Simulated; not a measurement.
**MoC: strain energy, fitted**

MoC, P-6m2, a = 2.892 Å, c = 2.805 Å. The structure is a Materials Project entry; whether it is the stable form wasn't checked. The program: PBEsol, PAW, 420 eV, Γ-centred 18×18×14 mesh on 2 atoms, Gaussian smearing 0.10 eV; no spin polarisation. Series: biaxial strain in the a-b plane, c and atoms relaxed; x is the strain in per cent. y is the free energy over the unstrained cell, V0 = 10.157 Å³/atom.

| x (%) | y (meV/atom) |
| --- | --- |
| -4.5 | 113.94 |
| -3.0 | 48.94 |
| -1.5 | 11.79 |
| 0.0 | 0.00 |
| 1.5 | 11.12 |
| 3.0 | ? |
| 4.5 | 93.24 |

Fit y = c2 x² + c3 x³ to the other rows, turn c2 into a modulus, and predict the missing energy.

Least squares on the rows shown. y = 5.1137 x² − 0.11333 x³. In eV per unit strain² c2 is 51.14; M is the biaxial modulus (E = M V0 ε²): 51.14 × 160.2 / (10.157) = 807 GPa. At x = 3.0 the fit asked for gives 42.96 meV/atom. The run gave 42.99 meV/atom, so the fit is 0.03 meV/atom too low, within the rms miss on the fitted rows (0.08 meV/atom).

Wall times with 2 atoms in the input, where recorded: PBEsol single point, 6.6 s; PBEsol cell relaxation (6 runs), 54 to 76 s each. They ran on one thread (processor not recorded). Each time covers all that its run computed. The program was a development build.
